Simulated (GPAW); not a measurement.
## TePd: relaxation of cell and atoms with PBEsol

Crystal: TePd.

```
Te Pd
1.0
     4.15210    0.00000    0.00000
    -2.07605    3.59582    0.00000
     0.00000    0.00000    5.67190
Te Pd
2 2
Direct
  0.66667 0.33333 0.75000
  0.33333 0.66667 0.25000
  0.00000 0.00000 0.50000
  0.00000 0.00000 0.00000
```

| Property | Result |
| --- | --- |
| Program | GPAW 26.7.0 |
| Task | relaxation of cell and atoms |
| Functional | PBEsol |
| Potentials or basis | PAW data sets generated in the run's folder for this functional |
| Cutoff | 600 eV |
| Basis | pw |
| k mesh | 5 × 5 × 3 |
| Occupations | fermi-dirac, width 0.05 eV |
| Spin | no spin polarisation |
| Target pressure | 2 GPa |
| Maxiter | 150 |
| Optimizer | BFGS |
| Fmax | 0.02 eV/Å |
| Max steps | 60 |
| Target pressure | 2 GPa |
| Convergence | density=1e-05 forces=0.0001 |

```
Relaxed volume                                         : 20.60 Å³/atom
Relaxed cell                                           : a = 4.130 Å, b = 4.130 Å, c = 5.580 Å, α = 90.00°, β = 90.00°, γ = 120.00°
Space group after relaxing (to 0.05 Å)                 : P6_3/mmc (No. 194)
Energy change on relaxing (the enthalpy is what falls) : +0.5 meV/atom
Ionic steps                                            : 8
Pressure after relaxing                                : 1.9 GPa
Band gap on the k mesh                                 : none (metal or under the smearing width)
```

Step by step:
```
step  energy change (eV)  largest force (eV/Å)  pressure (GPa)  volume (Å³)
   1              0.0000                0.0000           -1.27        84.68
   2             -0.0027                0.0000           -0.75        84.29
   3              0.0049                0.0000            2.18        82.26
   4              0.0037                0.0000            2.05        82.34
   5              0.0024                0.0000            1.90        82.43
   6              0.0010                0.0000            1.77        82.52
   7              0.0011                0.0000            1.81        82.49
   8              0.0020                0.0000            1.93        82.41
```

Final structure:
```cif
data_structure
_symmetry_space_group_name_H-M 'P 1'
_symmetry_Int_Tables_number 1
_cell_length_a 4.1297
_cell_length_b 4.1297
_cell_length_c 5.5797
_cell_angle_alpha 90.000
_cell_angle_beta 90.000
_cell_angle_gamma 120.000
_cell_volume 82.41
loop_
_atom_site_label
_atom_site_type_symbol
_atom_site_fract_x
_atom_site_fract_y
_atom_site_fract_z
_atom_site_occupancy
Te1 Te 0.66667 0.33333 0.75000 1
Te2 Te 0.33333 0.66667 0.25000 1
Pd1 Pd 0.00000 0.00000 0.50000 1
Pd2 Pd 0.00000 0.00000 0.00000 1
```

Levels at points of the mesh, in eV from the Fermi level:
```csv
k point,band 18,band 19,band 20,band 21,band 22,band 23,band 24,band 25,band 26,band 27
"(0.00, 0.00, 0.00)",-2.35,-1.32,-1.32,-0.34,0.39,1.68,1.68,2.03,3.33,5.00
```

It took 3.6 min on 1 thread of Arm Neoverse V1, with other jobs on the host, peak memory 0.26 GiB.

Caveat: the k mesh is coarse (spacing up to 0.37 Å⁻¹), so the values aren't converged; the real-space grid changes only in steps as the cell moves. The run has no spin-orbit coupling, so splittings on Te are missing.
